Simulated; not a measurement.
# CdO (Monteponite) (Fm-3m): settings compared

Aim: see how the results for CdO (Monteponite) move with the level of theory and the settings. Levels: PBEsol+D3(BJ), PBE. Tasks: relaxation of cell and atoms, single point.

Program: an electronic-structure code. These are calculated values, not measurements. Logs are shortened: lines on timing, memory, paths and dates and some standing lists are left out, and cuts for length are marked.

### Step 1. The structure

Symmetry: Fm-3m, No. 225, cubic system. Conventional cell: a = 4.699 Å, b = 4.699 Å, c = 4.699 Å, α = 90.00°, β = 90.00°, γ = 90.00°. Around Cd (site symmetry m-3m) lie 6 O at 2.35 Å. O (site symmetry m-3m) has 6 Cd at 2.35 Å as nearest neighbours.

### Step 2. Relaxation of cell and atoms, PBEsol+D3(BJ)

input.yaml

```yaml
crystal:
  lattice:
    - [0.0, 2.3495, 2.3495]
    - [2.3495, 0.0, 2.3495]
    - [2.3495, 2.3495, 0.0]
  atoms:
    - { symbol: Cd, position: [0.0, 0.0, 0.0] }
    - { symbol: O, position: [0.5, 0.5, 0.5] }
hamiltonian:
  xc: pbesol
  pseudopotentials: { kind: paw }
  dispersion: d3bj
kpoints:
  mp_grid: { grid: [10, 10, 10] }
scf:
  occupations: { method: fermi_dirac, width: 0.05 }
output:
  forces: true
  stress: true
relax:
  f_tol: 0.01
  max_steps: 40
  cell: { stress_tol: 0.05 }
```

Potentials or basis: built-in PAW.

Started as:

```console
> dft run input.yaml --threads 2 --pin off --max-ram 5120MiB --backend cpu --events-out ev --progress --plain --runs-dir out
```

Output:

```text
Warning: RAYON_NUM_THREADS=2 ignored (pool sized by the plan → 2); use --threads N
Engine: dft, aarch64-unknown-linux-gnu
Pseudopotentials: kind: paw
Pseudopotential: Cd, paw, valence charge 20, recommended cutoff 420 eV (normal), Cd.paw
Pseudopotential: O, paw, valence charge 6, recommended cutoff 420 eV (normal), O.paw
Functional definition: PBEsol
  exchange = pbesol_x
  correlation = pbesol_c
Crystal: 2 atoms, lattice volume = 25.939 Å³
Basis set: ecut = 420 eV, 531 PW (Γ), exchange–correlation on 48×48×48 points (8 copies of the dense FFT grid, shifted against one another)
Bands: 17, of which v1, the nominal top of the filled ones, is band 13 counted from 1 (12 counted from 0)
Symmetry: 48 space group operations
Space group: Fm-3m (ITA 225), of the structure as read, at distance tolerance 3.0e-5 Å
k-points: 47 of 1000
Non-local potential: Cd, projectors of the file, l = 0: 3, l = 1: 2, l = 2: 2, l = 3: 1
Non-local potential: O, projectors of the file, l = 0: 2, l = 1: 2, l = 2: 1
PAW form: soft (Blöchl's): semilocal exchange-correlation on the pseudo side does not see the compensation charge
PAW frozen core: Cd, regenerated for the run's functional, and the local potential with it (the file was generated under x = pbe(κ = 0.804, μ = 0.2195149727645171), c = pbe(β = 0.06672455060314922))
PAW frozen core: O, regenerated for the run's functional, and the local potential with it (the file was generated under x = pbe(κ = 0.804, μ = 0.2195149727645171), c = pbe(β = 0.06672455060314922))
PAW one-centre angular grid: Cd, 590 points (default); XC on 64 Gauss nodes
PAW one-centre angular grid: O, 110 points (default); XC on 64 Gauss nodes
Initial density: superposition of atomic densities (neutral atoms: chi_scale 0, normalization atom), corrected by the library's trained network
Initial wavefunctions: pseudopotential atomic-orbital guess
Functional: x = pbesol(κ = 0.804, μ = 0.12345679012345678), c = pbesol(β = 0.046)
SCF iter   1: F=—  HF=-8745.005919 eV  |F-HF|=—  |Δ(HF+E_count)|=         —  Δρ=1.62e-2  dr2=5.78e-2  ethr=1.77e-3  ⟨swp⟩=5.3  Hψ=3574  notcnv=0
preconditioner: auto → none  [insulator: Δε(μ)=0.431 eV  Ē_g=15.240 eV  σ=0.050 eV  W_gap=0.96  n_scr=14 (ndim 8)  ℏωp=30.9 eV  f_vac=0.000  D(μ)=0.04/eV (n_scr^D=0)  ε∞_Penn≈5.1]
SCF iter   2: F=—  HF=-8744.993038 eV  |F-HF|=—  |Δ(HF+E_count)|=   1.29e-2  Δρ=5.52e-3  dr2=8.49e-3  ethr=2.22e-4  ⟨swp⟩=2.0  Hψ=1361  notcnv=0
SCF iter   3: F=—  HF=-8744.991154 eV  |F-HF|=—  |Δ(HF+E_count)|=   1.88e-3  Δρ=1.50e-3  dr2=3.61e-4  ethr=3.26e-5  ⟨swp⟩=2.1  Hψ=1088  notcnv=0
SCF iter   4: F=—  HF=-8744.991042 eV  |F-HF|=—  |Δ(HF+E_count)|=   1.11e-4  Δρ=4.03e-4  dr2=2.12e-5  ethr=1.39e-6  ⟨swp⟩=2.7  Hψ=1533  notcnv=0
SCF iter   5: F=—  HF=-8744.991033 eV  |F-HF|=—  |Δ(HF+E_count)|=   9.62e-6  Δρ=2.45e-5  dr2=6.51e-8  ethr=8.15e-8  ⟨swp⟩=2.0  Hψ=1211  notcnv=0
SCF iter   6: F=-8744.991033 eV  HF=-8744.991033 eV  |F-HF|=7.89e-10  |Δ(HF+E_count)|=   3.50e-8  Δρ=4.64e-6  dr2=3.29e-9  ethr=2.50e-10  ⟨swp⟩=2.0  Hψ=2819  notcnv=0
SCF 1 converged in 6 iterations: F = -8744.991033 eV  dr2 = 3.29e-9
relax step   1: F+E_penalty+E_count = -8744.99103261 eV  Δ(F+E_penalty+E_count) = +0.000e0 eV  max|allowed force component| = 1.072e-29 eV/Å  Δτ_max = 0.0000 Å  P = -4.069 GPa  Ω = 25.939 Å³  (6 SCF iters, dr2 threshold 1.00e-7 eV, accepted)
Crystal: 2 atoms, lattice volume = 25.073 Å³
Initial density: handed on by an earlier stage of this run
Initial wavefunctions: those handed on with the density
iter 1 solved again at ethr=4.76e-6 eV; its pass at ethr=3.10e-3 eV (dr2=1.24e-3 eV) is discarded
SCF iter   1: F=—  HF=-8745.002823 eV  |F-HF|=—  |Δ(HF+E_count)|=         —  Δρ=2.45e-3  dr2=1.22e-3  ethr=4.76e-6  ⟨swp⟩=1.0  Hψ=4637  notcnv=0
preconditioner: auto → none  [insulator: Δε(μ)=0.582 eV  Ē_g=15.584 eV  σ=0.050 eV  W_gap=0.96  n_scr=14 (ndim 8)  ℏωp=31.5 eV  f_vac=0.000  D(μ)=0.04/eV (n_scr^D=0)  ε∞_Penn≈5.1]
SCF iter   2: F=—  HF=-8745.002504 eV  |F-HF|=—  |Δ(HF+E_count)|=   3.19e-4  Δρ=1.16e-3  dr2=1.80e-4  ethr=4.67e-6  ⟨swp⟩=2.3  Hψ=1268  notcnv=0
SCF iter   3: F=—  HF=-8745.002487 eV  |F-HF|=—  |Δ(HF+E_count)|=   1.72e-5  Δρ=2.82e-4  dr2=1.77e-5  ethr=6.93e-7  ⟨swp⟩=3.0  Hψ=1424  notcnv=0
SCF iter   4: F=—  HF=-8745.002486 eV  |F-HF|=—  |Δ(HF+E_count)|=   1.61e-6  Δρ=5.77e-5  dr2=4.85e-7  ethr=6.81e-8  ⟨swp⟩=2.1  Hψ=1170  notcnv=0
[... 43 lines left out ...]
Crystal: 2 atoms, lattice volume = 25.220 Å³
iter 1 solved again at ethr=3.81e-9 eV; its pass at ethr=3.10e-3 eV (dr2=9.90e-7 eV) is discarded
SCF iter   1: F=—  HF=-8745.000390 eV  |F-HF|=—  |Δ(HF+E_count)|=         —  Δρ=5.87e-5  dr2=6.97e-7  ethr=3.81e-9  ⟨swp⟩=2.0  Hψ=4507  notcnv=0
preconditioner: auto → none  [insulator: Δε(μ)=0.563 eV  Ē_g=15.521 eV  σ=0.050 eV  W_gap=0.96  n_scr=14 (ndim 8)  ℏωp=31.4 eV  f_vac=0.000  D(μ)=0.04/eV (n_scr^D=0)  ε∞_Penn≈5.1]
SCF iter   2: F=—  HF=-8745.000389 eV  |F-HF|=—  |Δ(HF+E_count)|=   4.94e-7  Δρ=2.74e-5  dr2=1.05e-7  ethr=2.68e-9  ⟨swp⟩=2.1  Hψ=1166  notcnv=0
iter 3 did not close the SCF: its close was put off for the readings that it lacked (scf_convergence_deferred on its scf_iter line)
SCF iter   3: F=-8745.000389 eV  HF=-8745.000389 eV  |F-HF|=4.00e-9  |Δ(HF+E_count)|=   1.68e-8  Δρ=6.58e-6  dr2=1.02e-8  ethr=4.02e-10  ⟨swp⟩=3.0  Hψ=1423  notcnv=0
iter 4 did not close the SCF: its close was put off for the readings that it lacked (scf_convergence_deferred on its scf_iter line)
SCF iter   4: F=-8745.000389 eV  HF=-8745.000389 eV  |F-HF|=7.28e-12  |Δ(HF+E_count)|=   1.11e-9  Δρ=1.40e-6  dr2=2.88e-10  ethr=3.91e-11  ⟨swp⟩=2.1  Hψ=1174  notcnv=0
iter 5 did not close the SCF: its close was put off for the readings that it lacked (scf_convergence_deferred on its scf_iter line)
SCF iter   5: F=-8745.000389 eV  HF=-8745.000389 eV  |F-HF|=1.82e-12  |Δ(HF+E_count)|=  3.27e-11  Δρ=1.17e-7  dr2=1.98e-12  ethr=1.11e-12  ⟨swp⟩=1.0  Hψ=800  notcnv=0
SCF iter   6: F=-8745.000389 eV  HF=-8745.000389 eV  |F-HF|=0.00e0  |Δ(HF+E_count)|=  3.64e-12  Δρ=8.36e-9  dr2=8.49e-15  ethr=1.00e-12  ⟨swp⟩=1.0  Hψ=1786  notcnv=0
SCF 6 converged in 6 iterations: F = -8745.000389 eV  dr2 = 8.49e-15
relax step   6: F+E_penalty+E_count = -8745.00038905 eV  Δ(F+E_penalty+E_count) = -7.512e-5 eV  max|allowed force component| = 5.680e-29 eV/Å  Δτ_max = 0.0000 Å  P = -0.001 GPa  Ω = 25.220 Å³  energy of the carried Pulay correction = +6.743e-5 eV  (6 SCF iters, dr2 threshold 3.83e-8 eV, accepted)
iter 1 solved again at ethr=6.95e-9 eV; its pass at ethr=3.10e-3 eV (dr2=1.81e-6 eV) is discarded
SCF iter   1: F=—  HF=-8745.000357 eV  |F-HF|=—  |Δ(HF+E_count)|=         —  Δρ=3.20e-6  dr2=4.23e-10  ethr=6.95e-9  ⟨swp⟩=3.0  Hψ=5720  notcnv=0
SCF iter   2: F=—  HF=-8745.000356 eV  |F-HF|=—  |Δ(HF+E_count)|=   3.12e-7  Δρ=1.44e-6  dr2=6.41e-11  ethr=1.63e-12  ⟨swp⟩=2.0  Hψ=1414  notcnv=0
iter 3 did not close the SCF: its close was put off for the readings that it lacked (scf_convergence_deferred on its scf_iter line)
SCF iter   3: F=-8745.000356 eV  HF=-8745.000356 eV  |F-HF|=3.64e-12  |Δ(HF+E_count)|=  1.24e-10  Δρ=2.69e-7  dr2=3.50e-12  ethr=1.00e-12  ⟨swp⟩=1.0  Hψ=799  notcnv=0
iter 4 did not close the SCF: its close was put off for the readings that it lacked (scf_convergence_deferred on its scf_iter line)
SCF iter   4: F=-8745.000356 eV  HF=-8745.000356 eV  |F-HF|=0.00e0  |Δ(HF+E_count)|=  5.46e-12  Δρ=6.30e-8  dr2=5.61e-13  ethr=1.00e-12  ⟨swp⟩=1.0  Hψ=799  notcnv=0
iter 5 did not close the SCF: its close was put off for the readings that it lacked (scf_convergence_deferred on its scf_iter line)
SCF iter   5: F=-8745.000356 eV  HF=-8745.000356 eV  |F-HF|=3.64e-12  |Δ(HF+E_count)|=  1.82e-12  Δρ=1.23e-8  dr2=9.22e-15  ethr=1.00e-12  ⟨swp⟩=1.0  Hψ=799  notcnv=0
iter 6 did not close the SCF: its close was put off for the readings that it lacked (scf_convergence_deferred on its scf_iter line)
SCF iter   6: F=-8745.000356 eV  HF=-8745.000356 eV  |F-HF|=3.64e-12  |Δ(HF+E_count)|=  3.64e-12  Δρ=2.39e-9  dr2=9.14e-16  ethr=1.00e-12  ⟨swp⟩=1.0  Hψ=799  notcnv=0
SCF iter   7: F=-8745.000356 eV  HF=-8745.000356 eV  |F-HF|=0.00e0  |Δ(HF+E_count)|=    0.00e0  Δρ=6.09e-10  dr2=5.29e-17  ethr=1.00e-12  ⟨swp⟩=1.3  Hψ=1812  notcnv=0
SCF 7 converged in 7 iterations: F = -8745.000356 eV  dr2 = 5.29e-17
relax step   7: F+E_penalty+E_count = -8745.00035627 eV  Δ(F+E_penalty+E_count) = +3.278e-5 eV  max|allowed force component| = 3.602e-29 eV/Å  Δτ_max = 0.0000 Å  P = -0.003 GPa  Ω = 25.220 Å³  stress off target by 2.97e-3 GPa  SCF on the basis re-selected at this cell (its energy is not comparable with the rows above)  (7 SCF iters)
basis re-selected at this cell: Δ(F+E_penalty+E_count) = +3.278e-5 eV, ΔP = -0.002 GPa vs the last step (what re-selecting the basis moved, of the pressure what is left beyond the Pulay correction that the steps carried, after the strain that the cell walked since its last selection, with what the two solves' SCF thresholds leave and, on support functions, any second-order correction that the steps lacked; it is no measure of the basis error at this ecutwfc). This SCF's stress stands 2.97e-3 GPa from its target on what of the cell is left free (relax.cell.stress_tol is 5.00e-2 GPa) and its largest allowed force component is 3.60e-29 eV/Å (relax.f_tol is 1.00e-2 eV/Å): within both
SCF converged after 7 iterations
Free energy (F): -8745.000356 eV
Harris-Foulkes:  -8745.000356 eV  (|F-HF|=0.00e0)
Internal energy: -8744.999830 eV  (E = F + TS)
E sigma→0 (E₀):  -8745.000093 eV
Entropy (-TS):   -0.000527 eV (-0.263 meV/atom)
Fermi energy:    13.277632 eV
--- Per-component energies (eV) ---
  E_band       = -341.341086
  E_kinetic    = 679.742421
  E_local      = -2983.413945  (includes V_loc(G=0)·N_el)
  E_nonlocal   = 87.329525
  E_hartree    = 1383.763659
  E_xc         = -248.132259
  E_vxc        = -314.345676  (∫ρ·V_xc dr)
  E_paw        = -4167.915184  (= ΣΔE_a)
  E_vpaw       = -578.183137  (= ΣTr[D̂ρ^β])
  E_aug_tail   = 0.002407  (compensation charges beyond the density's cutoff)
  E_ewald      = -3496.232365
  E_disp       = -0.521336  (pairwise vdW)
  E_core_change = 0.377248  (= ΣΔE_core)
  E_smearing   = -0.000527  (= −TS)
  E_closure    = 0.000000  (closes the sum)
  Σ components = -8745.000356   (vs F -8745.000356, Δ=0.00e0)
--- Forces (eV/Å), atoms counted from 1 ---
  atom   1  Cd    -0.00000000     0.00000000    -0.00000000
  atom   2  O      0.00000000     0.00000000    -0.00000000
  max |Σ_I F_I| component: 6.26e-29 eV/Å
--- Stress (GPa, compression-positive) ---
       -0.002968       0.000000      -0.000000
        0.000000      -0.002968       0.000000
       -0.000000       0.000000      -0.002968
  P = ⅓ Tr σ = -0.0030 GPa (-0.030 kbar)
--- Relaxed structure (5 steps of the walk, 5 accepted, 2 SCFs on fresh bases) ---
  F+E_penalty+E_count = -8745.00035627 eV   max|allowed force component| = 3.602e-29 eV/Å   (the final SCF, on the basis selected at the relaxed cell)
  cell:  # Å, volume = 25.2196 Å³
    - [4.478346982806474e-34, 2.3275708025124207, 2.3275708025124207]
    - [2.3275708025124207, 4.964014315653166e-34, 2.3275708025124207]
    - [2.3275708025124207, 2.3275708025124207, -1.2818045270252969e-34]
  atoms:
    - { symbol: Cd, position: [-9.606082798727396e-37, 1.2007603498432056e-36, 1.6276973631221793e-36] }
    - { symbol: O, position: [0.49999999999999994, 0.49999999999999994, 0.49999999999999994] }
```

Run time: 4.6 s. Hardware: 2 threads of Arm Neoverse V1, shared host; peak memory 0.29 GiB.

What came out:

| Item | Value |
| --- | --- |
| Free energy | -8745.0004 eV |
| Relaxed volume | 12.61 Å³/atom |
| Relaxed cell | a = 3.292 Å, b = 3.292 Å, c = 3.292 Å, α = 60.00°, β = 60.00°, γ = 60.00° |
| Space group after relaxing (to 0.05 Å) | Fm-3m (No. 225) |
| Energy gained by relaxing | 4.7 meV/atom |
| Ionic steps | 7 |
| Pressure after relaxing | 0.0 GPa |

Step by step:
| step | energy change (eV) | largest force (eV/Å) | volume (Å³) |
| --- | --- | --- | --- |
| 1 | 0.0000 | 0.0000 | 25.94 |
| 2 | -0.0115 | 0.0000 | 25.07 |
| 3 | -0.0114 | 0.0000 | 25.25 |
| 4 | -0.0114 | 0.0000 | 25.24 |
| 5 | -0.0093 | 0.0000 | 25.24 |
| 6 | -0.0094 | 0.0000 | 25.22 |
| 7 | -0.0093 | 0.0000 | 25.22 |

Final structure:
```
CELL_PARAMETERS angstrom
0.00000 2.32757 2.32757
2.32757 0.00000 2.32757
2.32757 2.32757 0.00000
ATOMIC_POSITIONS crystal
Cd 0.00000 0.00000 0.00000
O 0.50000 0.50000 0.50000
```

Caveat: the plane-wave basis is chosen anew once the cell has moved, so the energies of steps on either side of that aren't comparable; the pressure holds a Pulay correction of +0.5 GPa for the finite cutoff; the PAW data sets come from PBE, with cores solved anew for the run's functional, which leaves a small shift of forces and pressure.

(Continued in part 2 of 2.)
